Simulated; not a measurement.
Structure: CdIn2Se4 (I-4) from a database of computed structures, at its r2SCAN minimum. It is tetragonal, I-4 (No. 82); a = 5.941 Å, c = 11.659 Å in the conventional setting, 29.40 Å³ an atom. Around Cd lie 4 Se at 2.67 Å; around In lie 4 Se at 2.61 Å; around Se lie 2 In at 2.61 Å and 1 Cd at 2.67 Å.

```
Cd In Se
1.0
    -2.97065    2.97065    5.82930
     2.97065   -2.97065    5.82930
     2.97065    2.97065   -5.82930
Cd In Se
1 2 4
Cartesian
  0.0000 0.0000 0.0000
  0.0000 0.0000 5.8293
  2.9706 0.0000 2.9146
  1.4092 4.3276 1.5852
  1.3570 1.5614 4.2441
  1.6137 1.4092 -1.5852
  1.5614 -1.3570 7.4145
```

The questions ask for values computed with a PAW code on this geometry. Calculated for a static, non-magnetic cell.

(1) Is there a gap with r2SCAN, and of what kind?

(2) What does PBE give for the gap (6×6×6 mesh)?

(3) What does PBE0 give for the gap (4×4×4 mesh)?

(4) Order these levels by the gap that they give, smallest first.
A. r2SCAN
B. LDA
C. PBE0
D. HSE06
E. PBE

Answers

(1) The r2SCAN gap is direct at Γ: 1.46 eV.

(2) PBE gives a direct gap of 1.03 eV at Γ. The gap differs by -0.43 eV from r2SCAN's.

(3) The PBE0 gap is direct at Γ: 2.48 eV. The gap differs by +1.02 eV from r2SCAN's.

(4) B (0.81 eV), E (1.03 eV), A (1.46 eV), D (1.87 eV), C (2.48 eV).

No spin-orbit coupling is included; it can move band edges with weight on the heavy atoms by tenths of an eV.

Timing: 7 timed runs behind this (inputs of 7 atoms) needed 27 s to 3.7 min of wall time each (median 96 s), on 2 threads of AMD EPYC 7R13 (Zen 3), plus one NVIDIA H100 GPU for 2 of the runs. Among them: LDA single point, 27 s on 2 threads; HSE06 single point, 3.7 min on one NVIDIA H100 GPU, with 2 threads. This isn't a like-for-like benchmark. The hosts were shared with other jobs. The program was a development build.
